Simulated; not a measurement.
**SiO2 with vanadium replacing Si, one structure, two calculations**

Cell: a supercell of SiO2 (quartz type, P3_221) built from a refined structure from the COD, with the ions relaxed around the defect (PBE).

Space group C2 (No. 5); a = 8.5154, b = 14.7491, c = 10.8168 Å.

| site | Wyckoff | site symmetry | x | y | z |
| --- | --- | --- | --- | --- | --- |
| V | 2b | 2 | 0.5000 | 0.3503 | 0.5000 |
| Si2 | 2a | 2 | 0.5000 | 0.3440 | 0.0000 |
| Si3 | 2b | 2 | 0.5000 | 0.0121 | 0.5000 |
| Si4 | 2a | 2 | 0.5000 | 0.0126 | 0.0000 |
| Si5 | 2b | 2 | 0.5000 | 0.6771 | 0.5000 |
| Si6 | 2a | 2 | 0.5000 | 0.6770 | 0.0000 |
| Si7 | 4c | 1 | 0.7668 | 0.0769 | 0.6648 |
| Si8 | 4c | 1 | 0.7677 | 0.0763 | 0.1642 |
| Si9 | 4c | 1 | 0.2618 | 0.2428 | 0.6704 |
| Si10 | 4c | 1 | 0.2667 | 0.2438 | 0.1684 |
| Si11 | 4c | 1 | 0.2779 | 0.9125 | 0.6690 |
| Si12 | 4c | 1 | 0.2688 | 0.9105 | 0.1669 |
| O19 | 4c | 1 | 0.8424 | 0.9194 | 0.4488 |
| O20 | 4c | 1 | 0.8634 | 0.9081 | 0.9419 |
| O21 | 4c | 1 | 0.3596 | 0.0762 | 0.4483 |
| O22 | 4c | 1 | 0.3627 | 0.0775 | 0.9456 |
| O23 | 4c | 1 | 0.3635 | 0.7417 | 0.4433 |
| O24 | 4c | 1 | 0.3640 | 0.7411 | 0.9417 |
| O25 | 4c | 1 | 0.4300 | 0.2801 | 0.6216 |
| O26 | 4c | 1 | 0.4302 | 0.2803 | 0.1098 |
| O27 | 4c | 1 | 0.4455 | 0.9486 | 0.6163 |
| O28 | 4c | 1 | 0.4324 | 0.9485 | 0.1100 |
| O29 | 4c | 1 | 0.4332 | 0.6131 | 0.6108 |
| O30 | 4c | 1 | 0.4334 | 0.6118 | 0.1093 |
| O31 | 4c | 1 | 0.6974 | 0.8094 | 0.7795 |
| O32 | 4c | 1 | 0.7046 | 0.8096 | 0.2795 |
| O33 | 4c | 1 | 0.2112 | 0.9743 | 0.7820 |
| O34 | 4c | 1 | 0.2067 | 0.9761 | 0.2778 |
| O35 | 4c | 1 | 0.7039 | 0.1434 | 0.7744 |
| O36 | 4c | 1 | 0.7104 | 0.1415 | 0.2762 |

One atom of each set is listed; the run and its k-mesh use a cell of 54 atoms with edges of 8.52, 8.52, 10.82 Å.

First run. Level of theory: DFT, PBE, plane waves and PAW, scalar-relativistic, collinear spin, 420 eV cutoff, Γ-centred 3×3×2 k-points, Fermi–Dirac smearing 0.01 eV. Start moments as typed (μB): 1 on each V, none on the rest.

| site | V_zz (10²¹ V/m²) | η | m (μB) |
| --- | --- | --- | --- |
| V | -8.77 | 0.27 | 0.70 |
| Si3 | -0.88 | 0.55 | 0.00 |
| Si9 | -0.57 | 0.37 | 0.00 |
| Si11 | -0.99 | 0.45 | 0.00 |
| O19 | 5.55 | 0.30 | 0.00 |
| O21 | 9.29 | 0.26 | 0.00 |
| O23 | 9.24 | 0.26 | 0.00 |
| O25 | 5.95 | 0.55 | 0.01 |
| O27 | 8.99 | 0.29 | 0.00 |
| O31 | 9.25 | 0.29 | 0.00 |
| O32 | 9.49 | 0.20 | 0.00 |
| O33 | 9.06 | 0.28 | 0.00 |
| O34 | 9.52 | 0.26 | 0.00 |
| O36 | 9.06 | 0.27 | 0.00 |

Second run. The same atoms and settings, except that a Hubbard term is added (U = 3.1 eV on V d).

Question: Given the first result, estimate the second.

Answer: 

| site | V_zz | η | change of V_zz | m (μB) |
| --- | --- | --- | --- | --- |
| V | -8.95 | 0.31 | -0.18 | 0.74 |
| Si3 | -0.88 | 0.55 | 0.00 | 0.00 |
| Si9 | -0.59 | 0.35 | -0.02 | 0.00 |
| Si11 | -0.98 | 0.47 | +0.01 | 0.00 |
| O19 | 5.73 | 0.27 | +0.18 | 0.00 |
| O21 | 9.30 | 0.26 | +0.01 | 0.00 |
| O23 | 9.24 | 0.26 | 0.00 | 0.00 |
| O25 | 6.11 | 0.56 | +0.16 | 0.00 |
| O27 | 9.01 | 0.29 | +0.02 | 0.00 |
| O31 | 9.25 | 0.29 | 0.00 | 0.00 |
| O32 | 9.48 | 0.19 | -0.01 | 0.00 |
| O33 | 9.06 | 0.28 | 0.00 | 0.00 |
| O34 | 9.52 | 0.26 | 0.00 | 0.00 |
| O36 | 9.05 | 0.27 | -0.01 | 0.00 |

The largest change of V_zz is on O19, from 5.55 to 5.73. In per cent, |V_zz| changes by +2 on V, -1 to +4 on Si, 0 to +3 on O (all sites that start above 0.5). The table leaves out 16 of the 30 sites, with |V_zz| up to 9.55; their tensors move by 0.01 at most along any direction. The statements above cover all sites.

The defect repeats with the cell of 54 atoms, so it feels its images: sites between two images don't show the values beside a lone defect, and zeros or small values of η there can come from the images' arrangement. O and Si carry a gradient in the pure host already, so the values there aren't the defect's effect alone. The relaxation keeps the site symmetry 2 of the start, so the impurity can move only along its axis; a start off the site could end lower.
For the first run: With a gap of 0.2 eV on this mesh, small gradients can still move by 0.1 × 10²¹ V/m² or more as the k-mesh gets denser.

Run times: of two timed runs behind this (inputs of 54 atoms), the shorter took 11 min of wall time and the longer 19 min, on 4 threads of Arm Neoverse V2 or Intel Xeon Platinum 8259CL (Skylake/Cascade Lake). Launch command: `dft run input.yaml --threads 4 --pin off --max-ram 10240MiB --backend cpu --events-out ev --progress --plain --runs-dir out`. The machines were shared, and the program was a development build.
